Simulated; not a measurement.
**Property card for K3AuO**

The calculation used DFT PBE, scalar-relativistic, plane waves, PAW.

Cutoff 420 eV; k points 8×8×8 on the computed 5-atom cell (Γ-centred); Gaussian smearing, width 0.02 eV; no spin polarisation.

The structure is relaxed at this level of theory with its symmetry kept. Whether it is the stable form of this composition wasn't checked.

Symmetry: Pm-3m, No. 221, cubic system. The conventional cell has a = 5.315 Å, b = 5.315 Å, c = 5.315 Å, α = 90.00°, β = 90.00°, γ = 90.00°. K (site symmetry 4/mmm) has 2 O at 2.66 Å as nearest neighbours. Au (site symmetry m-3m) is surrounded by 12 K at 3.76 Å. O (site symmetry m-3m) is surrounded by 6 K at 2.66 Å.

```json
{
 "Volume per atom": "30.02 Å³",
 "Formation energy from the elements' standard states (uncorrected)": "-0.750 eV/atom",
 "Kohn–Sham band gap": "0.57 eV, indirect from Γ to X",
 "Löwdin character of the top 1 eV of the valence band": "O 2p 88 %, unprojected 4 %",
 "Electron masses at the edge by Cartesian direction of the standard setting (m_e; degenerate bands sorted by energy; no spin-orbit coupling)": "x: 0.46; y: 0.46; z: 0.25",
 "Hole masses at the edge by Cartesian direction of the standard setting (m_e; degenerate bands sorted by energy; no spin-orbit coupling)": "x: 11, 11, 0.87; y: 11, 11, 0.87; z: 11, 11, 0.87",
 "Bulk modulus": "18.6 GPa",
 "Its pressure derivative": "4.4",
 "Electronic dielectric constant xx, yy, zz of the standard setting (independent particles)": "5.6, 5.6, 5.6",
 "Bader charges (e)": "K (3 in the cell) 0.76, Au (1 in the cell) -0.86, O (1 in the cell) -1.43"
}
```

Spin-orbit coupling is left out, which matters for the bands of heavy elements.

Timing: 15 of the runs behind this took 4.4 s to 2.4 min of wall time each (median 9.7 s), on one thread (processor not recorded). For example: PBE single point (8 runs), 9 to 52 s each; PBE cell relaxation, 64 s. The times give a sense of scale, and aren't a controlled comparison. The program was a development build.
